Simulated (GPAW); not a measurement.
Runs of GPAW 26.7.0 on ZrSe2. The structure is trigonal, space group P-3m1 (No. 164). Conventional cell: a = 3.798 Å, b = 3.798 Å, c = 6.192 Å, α = 90.00°, β = 90.00°, γ = 120.00°. Zr (site symmetry -3m) has 6 Se at 2.68 Å as nearest neighbours. Se (site symmetry 3m) is surrounded by 3 Zr at 2.68 Å. 

| task | level | potentials or basis | cell | optimizer | fmax | max steps | convergence | eigensolver | gap on the mesh (eV) | pressure (GPa) | relaxed volume (Å³/atom) | largest force (eV/Å) |
| --- | --- | --- | --- | --- | --- | --- | --- | --- | --- | --- | --- | --- |
| relaxation of cell and atoms | revPBE+D4 | the program's PAW data sets (release 1.2.1) made for this functional, pw | relaxed | BFGS | 0.01 eV/Å | 60 | density=1e-05 forces=0.0001 | - | 0.13 | 0.0 | 24.48 | - |
| band structure | BLYP | PAW data sets generated in the run's folder for this functional, pw | as given | - | - | - | - | davidson | 0.47 | 5.3 | - | 0.41 |
| relaxation of cell and atoms | revPBE | the program's PAW data sets (release 1.2.1) made for this functional, pw | relaxed | LBFGS | 0.05 eV/Å | 100 | density=1e-05 forces=0.0001 | - | 0.56 | -0.1 | (c) | 0.04 |
| relaxation of cell and atoms | BLYP+D3(BJ) | PAW data sets generated in the run's folder for this functional, pw | relaxed | LBFGS | 0.05 eV/Å | 40 | density=1e-05 forces=0.0001 | davidson | (b) | 0.1 | (a) | 0.01 |

Alike in all rows: no spin polarisation; k mesh 8 × 8 × 5; cutoff (eV) 600; smearing fermi-dirac 0.05 eV.

Task: Fill in the values left out.

Result: (a) 23.98; (b) none; (c) 33.13.

Caveats: the real-space grid changes only in steps as the cell moves (some runs); an odd mesh through Γ misses points on the zone boundary, where band edges often lie (some runs); this functional lacks dispersion, which binds the layers, so the pressure and a relaxed spacing across them are unreliable (some runs); the volume moved by over 15 % at a fixed basis, so the end points are rough (some runs); this functional lacks dispersion, which binds the layers, so the pressure and a relaxed spacing across them are unreliable, and here the layers came unbound (some runs); the volume moved by +28 % from the deposited cell, more than functionals usually miss (some runs).

A k mesh can miss the band edges, and the runs leave out spin-orbit coupling on Se, Zr.

Runs at the PBE level aren't shown here.

Wall time of the runs with 3 atoms in the input: BLYP band structure, 2.8 min; BLYP+D3(BJ) cell relaxation, 5.3 min; revPBE cell relaxation, 9.4 min; revPBE+D4 cell relaxation, 12 min. They ran on one thread of Arm Neoverse V1 or Intel Xeon Platinum 8488C (Sapphire Rapids). This isn't a like-for-like benchmark. The hosts were shared with other jobs.
